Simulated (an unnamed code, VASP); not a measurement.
# Si55C53 (Si_C1) in two plane-wave programs, part 2 of 2

One calculation is typed for both programs; each brings its own data sets. How far apart do they land? Of the first pair: The structure shown is the start of the unnamed-code relaxation below; VASP solves that cell, so the two are compared at the walk's first step.

VASP 6.6.1 and the unnamed code.

So far: The structure; the unnamed code: relaxation, r2SCAN.

### Step 3. VASP: single point, r2SCAN, start cell, pair 1

Level of this step: r2SCAN, spin-polarised from a ferromagnetic start; plane waves and PAW (Si, C) (VASP).

The same cell, functional and mesh now go to VASP, with its own data sets.

Lines of VASP's logs that name or quote its potential files are left out.

The input, INCAR:

```
SYSTEM = Si55C53
PREC = Accurate
ENCUT = 580
EDIFF = 1E-06
NELM = 200
ISMEAR = 0
SIGMA = 0.01
LREAL = Auto
ALGO = Normal
METAGGA = R2SCAN
LASPH = .TRUE.
NELECT = 430
NBANDS = 290
ISPIN = 2
MAGMOM = 0 0 -0 0 0 0 -0 0 -0 0 0.01 -0 -0 -0 -0 0 -0 0 0.01 0 -0 0 -0 0 0.01 0.01 0.02 0 0.01 0 0.21 -0 0 -0 0 -0 0 0 -0 -0 0 0.01 -0 0.01 0 -0 0 0.03 0 0 0 -0 0 0.01 0 0 0.01 0 0.01 0.01 0 0 0.01 0 0 0.05 0.01 0.01 0 0 0 0 0 0.02 0 0.06 0.01 0.06 0 0.01 0.03 0.06 0 0 0.02 0 0 0.01 0.05 0.01 0 0.01 0 0 0.01 0 0.01 0.06 0.05 0.01 0.06 0 0.01 0.04 0 0 0.01 0
LORBIT = 11
LWAVE = .FALSE.
LCHARG = .FALSE.
ISIF = 2
ISYM = 0
NUPDOWN = 2
GGA_COMPAT = .FALSE.
LMIXTAU = .TRUE.
```

The input, POSCAR:

```
Si55C53
1.0
    9.2359949282      0.0000000000      0.0000000000
   -4.6179974641      7.9986062370      0.0000000000
    0.0000000000      0.0000000000     15.1078644027
Si C
55 53
Direct
    0.1103893577      0.2272302131      0.8331699746
    0.2228177997      0.1090353712      0.3359431131
    0.2271948971      0.1141353847      0.6645227103
[... 1 atom line left out ...]
    0.0034053448      0.0035053607      0.5022696655
[... 2 atom lines left out ...]
    0.2215089292      0.4395180730      0.3312515831
    0.2269457529      0.4458709298      0.6644100538
[... 1 atom line left out ...]
    0.9945523400      0.3280310247      0.4993354321
[... 5 atom lines left out ...]
    0.0053395165      0.6707686116      0.4982409028
[... 1 atom line left out ...]
    0.4420617591      0.2188223733      0.8302397126
    0.5589750085      0.1131008295      0.3302201997
    0.5561052522      0.1120380193      0.6632284837
[... 1 atom line left out ...]
    0.3307764071      0.0020676102      0.4975007585
[... 1 atom line left out ...]
    0.4499618094      0.5595501100      0.8343453889
    0.5613387377      0.4486589155      0.3339468680
    0.5506072512      0.4443499148      0.6650962527
[... 1 atom line left out ...]
    0.3327594398      0.3375931906      0.5014929177
[... 1 atom line left out ...]
    0.5569008494      0.4485557726      0.5390735436
[... 1 atom line left out ...]
    0.5611266399      0.7819722355      0.3317560223
    0.5603588569      0.7821270125      0.6682526882
[... 1 atom line left out ...]
    0.3320556022      0.6657582386      0.4964869819
[... 5 atom lines left out ...]
    0.6640307475      0.0025103123      0.4978441558
[... 1 atom line left out ...]
    0.7751786875      0.5549055509      0.8300018233
    0.8869677139      0.4386848028      0.3341304148
    0.8886177611      0.4494515536      0.6654772463
[... 1 atom line left out ...]
    0.6609061333      0.3298279628      0.5009496245
[... 2 atom lines left out ...]
    0.8893123745      0.7730943138      0.3343806818
    0.8916258269      0.7742863965      0.6663391815
[... 1 atom line left out ...]
    0.6654863541      0.6690009286      0.4970083660
[... 3 atom lines left out ...]
    0.1123184436      0.2182670266      0.7063302076
[... 1 atom line left out ...]
    0.2227952170      0.1112762616      0.5382337161
[... 5 atom lines left out ...]
    0.2225291426      0.4494554293      0.5400764650
[... 2 atom lines left out ...]
    0.9979192580      0.6655770821      0.3712462497
[... 5 atom lines left out ...]
    0.3380436659      0.0033450828      0.3722770373
    0.4506324479      0.2245494961      0.7080105907
[... 1 atom line left out ...]
    0.5594595830      0.1101260612      0.5396691937
[... 2 atom lines left out ...]
    0.3339592272      0.3340813288      0.3710848106
    0.4399438555      0.5534262931      0.7057009989
[... 3 atom lines left out ...]
    0.3335967138      0.6639030404      0.3771599247
[... 2 atom lines left out ...]
    0.5544024478      0.7766511835      0.5447638250
[... 3 atom lines left out ...]
    0.7728448656      0.2166437438      0.7087126754
[... 4 atom lines left out ...]
    0.6618931955      0.3283425790      0.3729415257
    0.7749457057      0.5538778718      0.7109427060
[... 1 atom line left out ...]
    0.8829973537      0.4432222183      0.5418655332
[... 2 atom lines left out ...]
    0.6638562119      0.6605743355      0.3736399699
    0.7822098774      0.8940512619      0.7065125630
[... 1 atom line left out ...]
    0.8923854557      0.7816380523      0.5439490176
    0.7834300922      0.8907344341      0.0428084991
```

The input, KPOINTS:

```
Points of the shifted mesh
1
Reciprocal
 0.2500000000  0.2500000000  0.2500000000 1
```

Potentials, in the order of the species: Si and C (PBE family, release 64).

Launch:

```console
> export OMP_NUM_THREADS=3
> mpirun -np 1 vasp_std
```

Numbers of over 12 decimals in the logs are rounded to 6 here.

The program printed:

```text
[banner, memory and clock lines left out]
running    1 mpi-ranks, on    1 nodes
[...]
Offloading initialized ...    1 GPUs detected
[...]
|                                                                             |
|               ----> ADVICE to this user running VASP <----                  |
|                                                                             |
|     You enforced a specific xc type in the INCAR file but a different       |
|     [... a line on the potential file left out ...]
|     I HOPE YOU KNOW WHAT YOU ARE DOING!                                     |
|                                                                             |

 LDA part: xc-table for (None), standard interpolation
 POSCAR, INCAR and KPOINTS ok, starting setup
[...]
entering main loop
       N       E                     dE             d eps       ncg     rms          rms(c)
DAV:   1     0.120654523737E+04    0.12065E+04   -0.21643E+05  1160   0.151E+03
DAV:   2    -0.104115235039E+04   -0.22477E+04   -0.21238E+04  1420   0.257E+02
DAV:   3    -0.120078769955E+04   -0.15964E+03   -0.15766E+03  1424   0.635E+01
DAV:   4    -0.120448214147E+04   -0.36944E+01   -0.36764E+01  1400   0.105E+01
DAV:   5    -0.120458905996E+04   -0.10692E+00   -0.10672E+00  1400   0.168E+00BRMIX: very serious problems
 the old and the new charge density differ
 old charge density:   432.00000 new  430.00000
    0.673E+01
DAV:   6    -0.104781566602E+04    0.15677E+03   -0.23221E+02  1328   0.211E+01    0.386E+01
DAV:   7    -0.104923774537E+04   -0.14221E+01   -0.33048E+01  1432   0.850E+00    0.167E+01
DAV:   8    -0.104975595298E+04   -0.51821E+00   -0.24063E+00  1376   0.286E+00    0.455E+00
DAV:   9    -0.104980366367E+04   -0.47711E-01   -0.45634E-01  1480   0.138E+00    0.196E+00
[...]
DAV:  16    -0.104982000991E+04   -0.37837E-05   -0.39458E-05  1384   0.124E-02    0.196E-02
DAV:  17    -0.104982001092E+04   -0.10065E-05   -0.18346E-05  1352   0.707E-03    0.770E-03
DAV:  18    -0.104982001134E+04   -0.41586E-06   -0.26172E-06   800   0.322E-03
   1 F= -.10498200E+04 E0= -.10498200E+04  d E =-.872528E-07  mag=     1.9962
```

Parts of OUTCAR (step 3):

```text
  FREE ENERGIE OF THE ION-ELECTRON SYSTEM (eV)
  ---------------------------------------------------
  free  energy   TOTEN  =     -1049.8200113369 eV

  energy  without entropy=    -1049.8200112496  energy(sigma->0) =    -1049.82001129

 magnetization (x)
# of ion       s       p       d       tot
------------------------------------------
    1       -0.001  -0.000   0.000  -0.001
    2       -0.001  -0.000   0.000  -0.001
    3       -0.001  -0.000   0.000  -0.001
    4       -0.001  -0.000   0.000  -0.001
    5       -0.001   0.003   0.000   0.002
    6       -0.001   0.003   0.000   0.002
    7       -0.001  -0.000   0.000  -0.001
    8       -0.001   0.000   0.000  -0.001
    9       -0.001  -0.000   0.000  -0.001
   10       -0.001   0.001   0.000  -0.000
   11       -0.001   0.003   0.000   0.003
   12       -0.001   0.001   0.000   0.000
   13       -0.001   0.000   0.000  -0.001
[...]
--------------------------------------------------
tot          0.024   1.197   0.000   1.221
```

The run ends at a pressure of 1.41 GPa, with forces up to 12 eV/Å.

### Step 4. Differences

Known differences besides the potentials themselves: VASP starts from the moments at which the unnamed code ended; VASP keeps PBE cores, the unnamed code makes them for the functional; fixed occupations in the unnamed code, narrow Gaussian smearing in VASP; the cutoff is 500 eV in the unnamed code and 580 eV in VASP (PREC = Accurate, projectors in real space). Total energies have different zeros and are not compared.

Forces on 7 of the 108 atoms, those with the largest forces and the largest differences (eV/Å; atoms numbered as in POSCAR):

```csv
atom,"unnamed code x, y, z","VASP x, y, z"
Si1,"1.748, -1.246, -0.986","1.740, -1.242, -0.979"
Si26,"-0.859, -1.605, -1.503","-0.859, -1.601, -1.496"
Si27,"0.797, 0.071, 10.283","0.801, 0.073, 10.175"
Si29,"-8.892, -5.402, -4.649","-8.787, -5.345, -4.607"
Si48,"9.577, -5.347, -4.341","9.473, -5.285, -4.297"
Si54,"0.443, 10.994, -2.855","0.447, 10.861, -2.815"
C102,"2.029, -1.070, 0.725","2.023, -1.066, 0.724"
```

The forces differ by 15 meV/Å r.m.s., which is 1.0 % of the r.m.s. force of 1.479 eV/Å (both taken over all components). Moments aren't recorded for both runs of this pair, so they may hold unlike magnetic states. The cell carries a charge of +2 e against a uniform background, so its pressure also hangs on how the neutralising background is counted, and in a defect's cell a gap may be the spacing between its levels.

### Step 5. The unnamed code: relaxation, r2SCAN

This run makes the geometry at which the two programs are then compared.

The structure compared here is the end of the unnamed-code relaxation.

This is the run of step 2 again, met here at its other cell.

### Step 6. VASP: single point, r2SCAN, relaxed atoms in a fixed cell, pair 2

The same cell, functional and mesh now go to VASP, with its own data sets.

INCAR is that of step 3.

The input, POSCAR:

```
Si55C53
1.0
    9.2359949308     -0.0000000029      0.0000000000
   -4.6179974629      7.9986062407      0.0000000000
    0.0000000000      0.0000000000     15.1078644000
Si C
55 53
Direct
    0.1110360473      0.2213447065      0.8335562997
    0.2198230788      0.1087789950      0.3300529564
    0.2201363321      0.1097346968      0.6672680290
[... 1 atom line left out ...]
    0.9997909979      0.0000902878      0.4988222499
[... 2 atom lines left out ...]
    0.2203619916      0.4456953540      0.3303574627
    0.2205571940      0.4431236998      0.6674888144
[... 1 atom line left out ...]
    0.9996435713      0.3331204452      0.4985811497
[... 5 atom lines left out ...]
    0.0016128517      0.6687092974      0.4982340634
[... 1 atom line left out ...]
    0.4437540082      0.2192633673      0.8374588544
    0.5528334109      0.1085213440      0.3301771413
    0.5565632243      0.1101896671      0.6677905328
[... 1 atom line left out ...]
    0.3311429477      0.9982493504      0.4981877079
[... 1 atom line left out ...]
    0.4438271218      0.5564184538      0.8375112618
    0.5541870222      0.4452336304      0.3324280236
    0.5564912038      0.4448336051      0.6899846638
[... 1 atom line left out ...]
    0.2997472481      0.3139163593      0.4931067339
[... 1 atom line left out ...]
    0.5536629927      0.4455300561      0.5434824400
[... 1 atom line left out ...]
    0.5537666089      0.7793582640      0.3305581162
    0.5569607487      0.7797066717      0.6675935526
[... 1 atom line left out ...]
    0.3327143196      0.6669710117      0.4982603777
[... 5 atom lines left out ...]
    0.6667379316      0.0002770484      0.4985854390
[... 1 atom line left out ...]
    0.7814876430      0.5568297109      0.8374931733
    0.8914054634      0.4469512278      0.3302637043
    0.8900255327      0.4436608082      0.6678776992
[... 1 atom line left out ...]
    0.6837295690      0.3161648158      0.4920408178
[... 2 atom lines left out ...]
    0.8908796645      0.7797501367      0.3301585781
    0.8904731025      0.7799786759      0.6674283994
[... 1 atom line left out ...]
    0.6859580733      0.7003833080      0.4935637064
[... 3 atom lines left out ...]
    0.1111789720      0.2216759826      0.7082142752
[... 1 atom line left out ...]
    0.2167466179      0.1045304176      0.5419737909
[... 5 atom lines left out ...]
    0.2184800615      0.4453941300      0.5420368739
[... 2 atom lines left out ...]
    0.9993310547      0.6676081865      0.3735114176
[... 5 atom lines left out ...]
    0.3322203297      0.0005281629      0.3734944875
    0.4420544193      0.2169939113      0.7110777958
[... 1 atom line left out ...]
    0.5532254976      0.1070644398      0.5421112165
[... 2 atom lines left out ...]
    0.3279108124      0.3309378737      0.3707269832
    0.4424152286      0.5577686980      0.7112193981
[... 3 atom lines left out ...]
    0.3327013688      0.6668792409      0.3735413635
[... 2 atom lines left out ...]
    0.5544074257      0.7813539949      0.5421058090
[... 3 atom lines left out ...]
    0.7781755441      0.2219477142      0.7082310665
[... 4 atom lines left out ...]
    0.6676564440      0.3321183001      0.3710015710
    0.7835166249      0.5583393295      0.7114511440
[... 1 atom line left out ...]
    0.8927229771      0.4467405782      0.5421252271
[... 2 atom lines left out ...]
    0.6684535992      0.6713446485      0.3710274574
    0.7784426228      0.8889505235      0.7082329285
[... 1 atom line left out ...]
    0.8953390425      0.7831225949      0.5420661931
    0.7783179512      0.8890307853      0.0412708839
```

KPOINTS is that of step 3.

The program printed:

```text
[banner, memory and clock lines left out]
running    1 mpi-ranks, on    1 nodes
[...]
Offloading initialized ...    1 GPUs detected
[...]
[... a notice as in an earlier step ...]

 LDA part: xc-table for (None), standard interpolation
 POSCAR, INCAR and KPOINTS ok, starting setup
[...]
entering main loop
       N       E                     dE             d eps       ncg     rms          rms(c)
DAV:   1     0.120035073591E+04    0.12004E+04   -0.21640E+05  1160   0.151E+03
DAV:   2    -0.105004338386E+04   -0.22504E+04   -0.21257E+04  1412   0.257E+02
DAV:   3    -0.121166538832E+04   -0.16162E+03   -0.15977E+03  1424   0.637E+01
DAV:   4    -0.121538688116E+04   -0.37215E+01   -0.37040E+01  1408   0.105E+01
DAV:   5    -0.121549273264E+04   -0.10585E+00   -0.10567E+00  1400   0.167E+00BRMIX: very serious problems
 the old and the new charge density differ
 old charge density:   432.00000 new  430.00000
    0.674E+01
DAV:   6    -0.105655252086E+04    0.15894E+03   -0.23983E+02  1352   0.216E+01    0.381E+01
DAV:   7    -0.105857916059E+04   -0.20266E+01   -0.35307E+01  1400   0.850E+00    0.169E+01
DAV:   8    -0.105901730903E+04   -0.43815E+00   -0.17343E+00  1392   0.260E+00    0.644E+00
DAV:   9    -0.105908993768E+04   -0.72629E-01   -0.28292E-01  1320   0.954E-01    0.172E+00
[...]
DAV:  16    -0.105910029655E+04   -0.40794E-05   -0.88613E-06  1384   0.523E-03    0.784E-03
DAV:  17    -0.105910029770E+04   -0.11520E-05   -0.17726E-06   888   0.269E-03    0.428E-03
DAV:  18    -0.105910029786E+04   -0.16055E-06   -0.47238E-07   712   0.140E-03
   1 F= -.10591003E+04 E0= -.10591003E+04  d E =-.108410E-14  mag=     1.9975
```

From OUTCAR (step 6):

```text
  FREE ENERGIE OF THE ION-ELECTRON SYSTEM (eV)
  ---------------------------------------------------
  free  energy   TOTEN  =     -1059.1002978595 eV

  energy  without entropy=    -1059.1002978595  energy(sigma->0) =    -1059.10029786

 magnetization (x)
# of ion       s       p       d       tot
------------------------------------------
    1       -0.000   0.000   0.000  -0.000
    2       -0.000   0.001   0.000   0.000
    3       -0.001  -0.001   0.000  -0.002
    4       -0.000   0.000   0.000  -0.000
    5       -0.001   0.004   0.000   0.004
    6       -0.000   0.000   0.000  -0.000
    7       -0.000  -0.001   0.000  -0.001
    8       -0.000   0.002   0.000   0.002
    9       -0.001  -0.002   0.000  -0.003
   10       -0.000   0.002   0.000   0.002
   11       -0.000   0.012   0.000   0.012
   12       -0.000  -0.000   0.000  -0.000
   13       -0.000  -0.001   0.000  -0.001
[...]
--------------------------------------------------
tot          0.047   1.106   0.000   1.153
```

The run ends at a pressure of -0.97 GPa, with forces up to 0.036 eV/Å.

### Step 7. Differences

What differs besides the data sets and the points named for the pairs above, as far as they apply: site moments are counted in spheres of each program's own size. Total energies have different zeros and are not compared.

Both answers:

```csv
quantity,unnamed code,VASP,difference
"total moment, fixed by the input (μB)",2.00,2.00,0.00
moment on Si31 (μB),0.21,0.26,-0.05
moment on C82 (μB),0.06,0.06,+0.01
moment on C76 (μB),0.06,0.06,0.00
moment on C78 (μB),0.06,0.06,0.00
moment on C101 (μB),0.06,0.06,0.00
moment on C98 (μB),0.06,0.05,+0.01
moment on C89 (μB),0.05,0.05,0.00
moment on C66 (μB),0.05,0.05,0.00
```

The largest component of a force difference here is 33 meV/Å. The cell carries a charge of +2 e against a uniform background, so its pressure also hangs on how the neutralising background is counted, and in a defect's cell a gap may be the spacing between its levels.

### Step 8. Summary of results

```json
{
 "r.m.s. force difference (single point, r2SCAN, start cell, pair 1)": "0.98 % of the r.m.s. force",
 "difference in moment on Si31 (single point, r2SCAN, relaxed atoms in a fixed cell, pair 2)": "-0.047 μB"
}
```

The r.m.s. force difference is 0.98 % of the r.m.s. force (single point, r2SCAN, start cell, pair 1), within the 3 % picked in this series as the mark of a large difference. How closely two codes agree says nothing of how well the functional describes the real material.

[Lines on the potential files, build, host, timing and source positions are cut from VASP's logs without a mark.]

[Logs are printed without paths, hosts, clocks, repeated set-up lines and the standing remarks that a program may print on its own settings, such as how far it seeks lower states.]

[Hosts, paths, dates, database ids (printed as entryN), source tags and the programs' standing remarks are cut or masked in the printed files.]

[VASP runs that did not converge can be left out without a line of their own.]
